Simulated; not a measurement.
Runs of the program on BiClO. Symmetry: P4/nmm, No. 129, tetragonal system. Conventional cell: a = 3.886 Å, b = 3.886 Å, c = 7.349 Å, α = 90.00°, β = 90.00°, γ = 90.00°. Bi (site symmetry 4mm) has 4 O at 2.31 Å as nearest neighbours. Around Cl (site symmetry 4mm) lie 5 Bi at 3.06 to 3.50 Å and 4 O at 3.24 Å and 4 Cl at 3.50 Å. O (site symmetry -4m2) has 4 Bi at 2.31 Å as nearest neighbours.

| level | gap on the mesh (eV) | pressure (GPa) | relaxed volume (Å³/atom) |
| --- | --- | --- | --- |
| revPBE+D3(BJ) | 2.75 | 0.0 | 18.49 |
| revPBE+D4 | 2.72 | 0.0 | (a) |
| PBEsol+D3(BJ) | 2.61 | 0.0 | 17.68 |
| PBEsol+D4 | (b) | 0.0 | (c) |

Alike in all rows: task relaxation of cell and atoms; potentials or basis built-in PAW; no spin polarisation; cell relaxed; k mesh 7 × 7 × 4; cutoff (eV) 420; smearing fermi-dirac 0.05 eV.

Task: Fill in the values left out.

Result: (a) 18.59; (b) 2.58; (c) 17.92.

Caveats: odd divisions of the mesh miss points on the zone boundary, where band edges often lie, so the gap on the mesh can be too wide; the plane-wave basis is chosen anew once the cell has moved, so the energies of steps on either side of that aren't comparable; spin-orbit coupling is left out, which as a rule narrows the gap of such compounds by several tenths of an eV; the PAW data sets come from PBE, with cores solved anew for the run's functional, which leaves a small shift of forces and pressure.

A k mesh can miss the band edges, and the runs leave out spin-orbit coupling on Bi.

Wall times with 6 atoms in the input: revPBE+D4 cell relaxation, 19 s; revPBE+D3(BJ) cell relaxation, 26 s; PBEsol+D3(BJ) cell relaxation, 29 s; PBEsol+D4 cell relaxation, 31 s. They ran on 2 threads of Arm Neoverse V1. Launch command: `dft run input.yaml --threads 2 --pin off --max-ram 5632MiB --backend cpu --events-out ev --progress --plain --runs-dir out`. The times give a sense of scale, and aren't a controlled comparison. The hosts were shared, and the program was a development build.
